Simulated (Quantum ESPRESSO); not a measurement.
## InP: dielectric tensor and Born charges under several settings

```
In P
1.0
     4.16811    0.00000    0.00000
    -2.08406    3.60969    0.00000
     0.00000    0.00000    6.83999
In P
2 2
Direct
  0.33333 0.66667 0.00020
  0.66667 0.33333 0.50020
  0.33333 0.66667 0.37480
  0.66667 0.33333 0.87480
```

Measurements of this composition are mostly on another form, of space group No. 216.

All runs used Quantum ESPRESSO 7.5; k mesh 6 × 6 × 4, shifted; given cell; no spin polarisation; cutoff 952 eV; occupations smeared at first, fixed for the response.

```csv
level,potentials,pressure (GPa),sum of the Born charges (e)
LDA,PseudoDojo 0.4.1 SR LDA standard,?,?
PBEsol,PseudoDojo 0.4.1 SR PBEsol standard,-0.8,-0.33
WC,PseudoDojo 0.4.1 SR PBE standard,-0.5,-0.34
BLYP,PseudoDojo 0.4.1 SR PBE standard,5.2,-0.29
AM05,PseudoDojo 0.4.1 SR PBE standard,-0.3,-0.31
```

What stands in the row left open?

Pressure -2.7 GPa; sum of the Born charges -0.35 e.

Caveats: the potentials were made for another functional, which shifts forces and pressure (some runs); the cell is more than 3 GPa from zero pressure, which shifts response properties (some runs).

For the row left open. Caveat: the mesh is thin for the dielectric tensor, Born charges and intensities, which usually come out too large; the Born charges break their sum rule by 0.35 e, a sign of too thin a mesh.

Cost: 5 timed runs behind this (inputs of 4 atoms) took 12 to 13 min of wall time each (median 13 min), on one thread of Arm Neoverse V1. The hosts were shared with other jobs, which can slow a run.
